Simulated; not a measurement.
## AlN with Fe replacing Al — gradients and hyperfine constants around a point defect

Defect: Fe replacing Al, neutral cell, 32 atoms; a supercell of AlN (wurtzite type, P6_3mc) built from an entry of the Crystallography Open Database (COD), with the ions relaxed around the defect (PBE).

```cif
data_Al15FeN16
_symmetry_space_group_name_H-M 'P3m1'
_symmetry_Int_Tables_number 156
_cell_length_a 6.2260
_cell_length_b 6.2260
_cell_length_c 9.9620
_cell_angle_alpha 90.000
_cell_angle_beta 90.000
_cell_angle_gamma 120.000
loop_
_atom_site_label
_atom_site_type_symbol
_atom_site_symmetry_multiplicity
_atom_site_Wyckoff_symbol
_atom_site_fract_x
_atom_site_fract_y
_atom_site_fract_z
Fe Fe 1 a 0.0000 0.0000 0.0004
Al2 Al 1 a 0.0000 0.0000 0.4984
Al3 Al 3 d 0.9991 0.4995 0.9998
Al4 Al 3 d 0.9996 0.4998 0.4996
Al9 Al 3 d 0.1676 0.8324 0.2505
Al10 Al 3 d 0.1668 0.8332 0.7482
Al15 Al 1 c 0.6667 0.3333 0.2496
Al16 Al 1 c 0.6667 0.3333 0.7494
N17 N 1 a 0.0000 0.0000 0.1975
N18 N 1 a 0.0000 0.0000 0.6895
N19 N 3 d 0.0001 0.5000 0.1906
N20 N 3 d 0.9992 0.4996 0.6899
N25 N 3 d 0.1672 0.8329 0.4411
N26 N 3 d 0.1710 0.8290 0.9384
N31 N 1 c 0.6667 0.3333 0.4401
N32 N 1 c 0.6667 0.3333 0.9405
```

One atom of each set is listed.

Computed with an electronic-structure code: DFT, PBE, plane waves and PAW, scalar-relativistic, collinear spin, 420 eV cutoff, Γ-centred 4×4×2 k-points, Fermi–Dirac smearing 0.01 eV. Start moments as typed (μB): 5 on each Fe, none on the rest. The program fits them to the shells of the files, so those used differ somewhat.

C_Q = eQV_zz/h, which is 24.18 MHz for Q = 1 b and V_zz = 10²¹ V/m²; η = (V_xx − V_yy)/V_zz.

Moments used: Q(14N) = 20.44 mb; Q(27Al) = 146.6 mb. A dash for C_Q marks nuclei without such a moment.

A_iso = (2μ₀/3) g_e μB g_N μN ρ_s(0)/(2S h), the Fermi-contact part, from the all-electron spin density at the nucleus; none is given for heavy atoms that carry spin.

The last gradient column comes from a run on the pure host: its own cell of 4 atoms at the same lattice, PBE, 12×12×7 k-points, ions relaxed with PBE. Small differences can come from the two k-meshes. Its pressure is 4 GPa.

Task: List the sites by distance from the defect with their parameters.

Result: The cell carries 5 unpaired electrons (S = 5/2).

```json
{"site": "Fe", "atoms alike": "1", "distance (Å)": "0.00", "to the next image (Å)": "6.23", "V_zz (10²¹ V/m²)": "1.10", "η": "0.00", "C_Q (MHz)": "–", "V_zz (η) in the pure host": "Al 0.48 (0.00)", "m (μB)": "3.41", "A_iso (MHz)": "-12.6 (57Fe)"}
{"site": "N26", "atoms alike": "3", "distance (Å)": "1.95", "to the next image (Å)": "4.76", "V_zz (10²¹ V/m²)": "0.40", "η": "0.25", "C_Q (MHz)": "0.196", "V_zz (η) in the pure host": "-0.017 (0.00)", "m (μB)": "0.16", "A_iso (MHz)": "4.1 (14N)"}
{"site": "N17", "atoms alike": "1", "distance (Å)": "1.96", "to the next image (Å)": "6.53", "V_zz (10²¹ V/m²)": "0.48", "η": "0.00", "C_Q (MHz)": "0.239", "V_zz (η) in the pure host": "-0.017 (0.00)", "m (μB)": "0.14", "A_iso (MHz)": "3.6 (14N)"}
{"site": "Al9", "atoms alike": "3", "distance (Å)": "3.08", "to the next image (Å)": "5.36", "V_zz (10²¹ V/m²)": "0.52", "η": "0.02", "C_Q (MHz)": "1.85", "V_zz (η) in the pure host": "0.48 (0.00)", "m (μB)": "0.00", "A_iso (MHz)": "2.6 (27Al)"}
{"site": "Al10", "atoms alike": "3", "distance (Å)": "3.09", "to the next image (Å)": "5.38", "V_zz (10²¹ V/m²)": "0.66", "η": "0.06", "C_Q (MHz)": "2.36", "V_zz (η) in the pure host": "0.48 (0.00)", "m (μB)": "0.00", "A_iso (MHz)": "3.9 (27Al)"}
{"site": "N18", "atoms alike": "1", "distance (Å)": "3.10", "to the next image (Å)": "6.86", "V_zz (10²¹ V/m²)": "-0.087", "η": "0.00", "C_Q (MHz)": "-0.043", "V_zz (η) in the pure host": "-0.017 (0.00)", "m (μB)": "0.01", "A_iso (MHz)": "0.2 (14N)"}
{"site": "Al3", "atoms alike": "3", "distance (Å)": "3.11", "to the next image (Å)": "3.11", "V_zz (10²¹ V/m²)": "-0.56", "η": "0.42", "C_Q (MHz)": "-1.98", "V_zz (η) in the pure host": "0.48 (0.00)", "m (μB)": "0.01", "A_iso (MHz)": "8.5 (27Al)"}
{"site": "N32", "atoms alike": "1", "distance (Å)": "3.64", "to the next image (Å)": "3.64", "V_zz (10²¹ V/m²)": "<0.005", "η": "–", "C_Q (MHz)": "≈0", "V_zz (η) in the pure host": "-0.017 (0.00)", "m (μB)": "0.00", "A_iso (MHz)": "-0.1 (14N)"}
{"site": "N19", "atoms alike": "3", "distance (Å)": "3.64", "to the next image (Å)": "3.64", "V_zz (10²¹ V/m²)": "-0.063", "η": "0.62", "C_Q (MHz)": "-0.031", "V_zz (η) in the pure host": "-0.017 (0.00)", "m (μB)": "0.00", "A_iso (MHz)": "0.0 (14N)"}
{"site": "N31", "atoms alike": "1", "distance (Å)": "5.67", "to the next image (Å)": "5.67", "V_zz (10²¹ V/m²)": "-0.047", "η": "0.01", "C_Q (MHz)": "-0.023", "V_zz (η) in the pure host": "-0.017 (0.00)", "m (μB)": "0.00", "A_iso (MHz)": "0.2 (14N)"}
{"site": "Al4", "atoms alike": "3", "distance (Å)": "5.87", "to the next image (Å)": "5.87", "V_zz (10²¹ V/m²)": "0.40", "η": "0.05", "C_Q (MHz)": "1.43", "V_zz (η) in the pure host": "0.48 (0.00)", "m (μB)": "0.00", "A_iso (MHz)": "0.6 (27Al)"}
```

The nearest sites are listed, then the nearest (where missing) and the farthest of each element: 11 of 16 sites, with |V_zz| up to 0.55 on the others.

Against the pure host, among the host's own atoms, the gradient tensor moves most on N17 at 1.96 Å, by 0.50 along its most changed direction (V_zz from -0.017 to 0.48); on Al4, the farthest listed (5.87 Å), it moves by 0.08. On Al3 the largest value lies along another axis than in the host, so the two V_zz can't be compared directly.

The impurity has 4 N at 1.95–1.96 Å; also 1 N at 3.10 Å. Its isomer shift, from the density at the nucleus and a line fitted to measured compounds (rms miss 0.11 mm/s), is 0.05 mm/s against α-Fe, with ΔE_Q = 0.18 mm/s.

The defect repeats with the cell of 32 atoms, so it feels its images. Al3, N32, N19, N31 and Al4 lie about as near to a second image as to the first, so V_zz and η there (zeros too) aren't those beside a lone defect. The centre was started off its lattice site, so that it could distort. With these PAW files V_zz is typically within 2 to 3 % of all-electron values, but misses above 10 % occur on Fe. With a gap of 0.9 eV on this mesh, small gradients can still move by 0.1 × 10²¹ V/m² or more as the k-mesh gets denser. The cell keeps the host's lattice, and with the defect in it the PBE pressure is 5 GPa. Semilocal functionals spread defect spins too far and underestimate core polarisation. Measured constants also hold orbital terms, which on transition-metal ions can be as large as the contact part and opposite in sign. On Fe A_iso is a small difference of large parts, and can be wrong severalfold and even in sign.

The relaxation (4 steps) took 5.6 min of wall time (22 min of CPU time) and 2 GiB at its peak, on 4 threads of Arm Neoverse N1 (aarch64; 56 cores open to the job, memory cap 8.0 GiB, no GPU), a shared host with a load of 0.9 a core.
